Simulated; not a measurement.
## What strain does to BeI2 (Ibam)

BeI2 (started from an entry of an open crystallographic database), relaxed with r2SCAN+rVV10. The symmetry is Ibam (No. 72, orthorhombic); conventional cell a = 5.991 Å, b = 11.329 Å, c = 6.004 Å, 33.96 Å³ an atom. Be has 4 I at 2.42 Å; I has 2 Be at 2.42 Å.

The axes x, y and z are those of this cell:
```
Be I
1.0
    -2.99530    5.66462    3.00206
     2.99530   -5.66462    3.00206
     2.99530    5.66462   -3.00206
Be I
2 4
Cartesian
  0.0000 0.0000 1.5010
  0.0000 0.0000 4.5031
  1.3415 1.3437 0.0000
  1.6538 4.3209 3.0021
  1.3415 -1.3437 3.0021
  1.6538 7.0083 0.0000
```

Unstrained: With PBE the valence top lies at Γ–Σ₀ (0.88 of the way from Γ) and the conduction bottom at k = (0.438, 0.438, -0.438), 3.813 eV higher; the smallest vertical gap, at Γ, is 4.074 eV. The r2SCAN gap is indirect, 4.249 eV (Γ–Σ₀ (0.88 of the way from Γ) to k = (0.438, 0.438, -0.438)), below the direct gap of 4.525 eV at Γ. With HSE06 the valence top lies at Γ and the conduction bottom at k = (0.438, 0.438, -0.438), 4.778 eV higher; the smallest vertical gap, at Γ, is 4.986 eV. Meshes: PBE 6×6×6, r2SCAN 6×6×6, HSE06 4×4×4. Strains are changes of length per length. After each strain the atoms were relaxed again with r2SCAN+rVV10 in this cell and within any symmetry left, so distortions that break it or need a larger cell weren't tested; points keep the names that they have in the unstrained zone. (Simulation; spin polarisation is off.)

Changes of the least gap in eV (an overlap counts as a negative gap):
```
                           strain  volume change (%)  space group     PBE  r2SCAN   HSE06
isotropic +2.95 % on every length               +9.1         Ibam  +0.127  +0.127  +0.164
         uniaxial -2.68 % along z               -2.7         Ibam  -0.045  -0.036  -0.063
         uniaxial +1.64 % along y               +1.6         Ibam  +0.023  +0.024  +0.052
```

Isotropic +2.95 % on every length. HSE06: the gap goes from 4.778 to 4.942 eV (+0.164 eV); the edges go from Γ → (0.438, 0.438, -0.438) to Γ–Σ₀ (0.85) → (0.417, 0.422, -0.422). Stress change with PBE, compression positive: xx -0.57, yy -0.64, zz -1.14 GPa.

Uniaxial -2.68 % along z, other directions held. HSE06: the gap goes from 4.778 to 4.714 eV (-0.063 eV). Stress change with PBE, compression positive: xx +0.14, yy +0.23, zz +0.90 GPa.

Uniaxial +1.64 % along y, other directions held. HSE06: the gap goes from 4.778 to 4.830 eV (+0.052 eV); the edges go from Γ → (0.438, 0.438, -0.438) to (0.271, -0.271, -0.281) → (0.427, 0.427, -0.427). Stress change with PBE, compression positive: xx -0.12, yy -0.21, zz -0.09 GPa.

No spin-orbit coupling is included; it can move band edges with weight on the heavy atoms by tenths of an eV.

Where an edge lies off the special points, it is a point of the mesh or the k point where a search put PBE's edge or least direct gap, reused for the other functionals, whose own edges may lie a little apart.

Coordinates of k points refer to the reciprocal vectors of the primitive cell of the runs.

Wall time of the runs with 6 atoms in the input: PBE single point (4 runs), 7.2 to 9.4 s each; r2SCAN single point (4 runs), 18 to 22 s each; HSE06 single point (4 runs), 3.8 to 4.6 min each. They ran on 4 threads of Arm Neoverse V1. Launch command: `dft run input.yaml --threads 4 --pin off --max-ram 4608MiB --backend cpu --events-out ev --progress --plain --runs-dir out`. This isn't a like-for-like benchmark. The hosts were shared, so the times are rough. The program was a development build.
